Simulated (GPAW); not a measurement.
Crystal: BaBrF.

```
CELL_PARAMETERS angstrom
4.50800 0.00000 0.00000
0.00000 4.50800 0.00000
0.00000 0.00000 7.44100
ATOMIC_POSITIONS crystal
Ba 0.00000 0.50000 0.80890
Ba 0.50000 0.00000 0.19110
Br 0.00000 0.50000 0.35030
Br 0.50000 0.00000 0.64970
F 0.50000 0.50000 0.00000
F 0.00000 0.00000 0.00000
```

Base run:

| Item | Value |
| --- | --- |
| Program | GPAW 26.7.0 |
| Functional | LDA |
| Potentials or basis | the program's PAW data sets (release 1.2.1) made for this functional |
| Cutoff | 800 eV |
| Basis | pw |
| k mesh | 4 × 4 × 3 |
| Occupations | fermi-dirac, width 0.05 eV |
| Spin | no spin polarisation |

Its results: band gap on the k mesh 4.64 eV, direct; pressure -3.3 GPa; largest force 0.132 eV/Å.

Problem. The run is repeated on the same cell with these changes: functional from LDA to r2SCAN; potentials or basis from the program's PAW data sets (release 1.2.1) made for this functional to GPAW PAW data sets (gpaw-data 1.2.1). What comes out?

Solution. Band gap on the k mesh 5.40 eV, direct; pressure 0.5 GPa; largest force 0.061 eV/Å.

Caveats: spin-orbit coupling is left out, which moves the levels of the heavy elements; the PAW data sets were made with another functional, which shifts forces and pressure a little (some runs).

Not every run made on this cell is shown here.

Wall-clock times with 6 atoms in the input: LDA band structure, 4.4 min on one thread of Intel Xeon 6975P-C (Granite Rapids); r2SCAN band structure, 17 min on one thread of Arm Neoverse V2. Each time covers all that its run computed. The hosts were shared with other jobs.
